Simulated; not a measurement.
Crystal: MnAlGe.

```
Ge Mn Al
1.0
     3.91400    0.00000    0.00000
     0.00000    3.91400    0.00000
     0.00000    0.00000    5.93300
Ge Mn Al
2 2 2
Direct
  0.00000 0.50000 0.72000
  0.50000 0.00000 0.28000
  0.50000 0.50000 0.00000
  0.00000 0.00000 0.00000
  0.00000 0.50000 0.27300
  0.50000 0.00000 0.72700
```

Base run:

| Property | Result |
| --- | --- |
| Program | unnamed code |
| Functional | PBEsol |
| Potentials or basis | built-in PAW |
| Cutoff | 420 eV (not typed: the program's choice for these potentials) |
| k mesh | 6 × 6 × 4 |
| Occupations | fermi-dirac, width 0.05 eV |
| Spin | collinear spin, ferromagnetic start |
| Starting moments | [0.0, 0.0, 5.0, 5.0, 0.0, 0.0] μB |
| Fixed moment | 10 μB |

Its results: pressure 19.7 GPa; site moments Ge +0.25; Mn +3.68; Al +0.22 μB; largest force 2.122 eV/Å.

The run is repeated on the same cell with these changes: fixed moment from 10 μB to 4 μB; moments at the start from [0.0, 0.0, 5.0, 5.0, 0.0, 0.0] to [0.0, 0.0, 2.0, 2.0, 0.0, 0.0]. What comes out?

Pressure -4.6 GPa; site moments Ge -0.05; Mn +1.99; Al -0.02 μB; largest force 0.981 eV/Å.

Caveats: the total moment is fixed, so each spin has its own Fermi level; the PAW data sets come from PBE, with cores solved anew for the run's functional, which leaves a small shift of forces and pressure; the thresholds are loose for stress; forces of over 1 eV/Å show positions far from the minimum, so gaps and moduli don't describe the material at rest (some runs).

Run times: of two timed runs behind this (PBEsol single point; inputs of 6 atoms), the shorter took 8 s of wall time and the longer 8.5 s, on 2 threads of Intel Xeon Platinum 8259CL (Skylake/Cascade Lake). Launch command: `dft run input.yaml --threads 2 --pin off --max-ram 5632MiB --backend cpu --events-out ev --progress --plain --runs-dir out`. The hosts were shared, so the times are rough. The program was a development build.
